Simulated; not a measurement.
## LuBi under changes of volume

One of the cells (29.848 Å³/atom); the others are scaled copies at fixed shape and fractional positions:

```xyz
2
Lattice="0.0000 3.1020 3.1020 3.1020 0.0000 3.1020 3.1020 3.1020 0.0000" Properties=species:S:1:pos:R:3 pbc="T T T"
Bi    0.0000    0.0000    0.0000
Lu    3.1020    3.1020    3.1020
```

The cell comes from a database or a generator and needn't be the stable form of this composition.

| Item | Value |
| --- | --- |
| Program | unnamed code |
| Functional | PBE |
| Potentials or basis | built-in PAW |
| Cutoff | 420 eV (not typed: the program's choice for these potentials) |
| k mesh | 8 × 8 × 8 |
| Occupations | fermi-dirac, width 0.05 eV |
| Spin | no spin polarisation |

```csv
volume (Å³/atom),energy over the lowest point (meV/atom),pressure (GPa)
28.057,?,?
28.654,17.57,3.5
29.251,6.98,2.1
29.848,1.27,0.9
30.445,0.00,-0.2
31.042,2.71,-1.2
31.639,9.02,-2.1
```

Problem. What does the run at 28.057 Å³/atom give?

Solution. Energy over the lowest point 33.57 meV/atom; pressure 5.0 GPa.

Worked out: A Birch-Murnaghan fit of order 3 (a polynomial in V^(-2/3)) to the other rows has its minimum at 30.33 Å³/atom with B0 = V·E''(V) = 55 GPa and B' = 4.2. It gives 33.60 meV/atom at 28.057 Å³/atom, against the run's 33.57, and -dE/dV = 5.1 GPa, against 5.0.

Energies are extrapolated to zero smearing.

Time and hardware: 7 timed runs behind this (PBE single point; inputs of 2 atoms) took 1.7 to 2.6 s of wall time each (median 2 s), on 2 threads of Arm Neoverse V1. Launch command: `dft run input.yaml --threads 2 --pin off --max-ram 5120MiB --backend cpu --events-out ev --progress --plain --runs-dir out`. The hosts were shared, so the times are rough. The program was a development build.
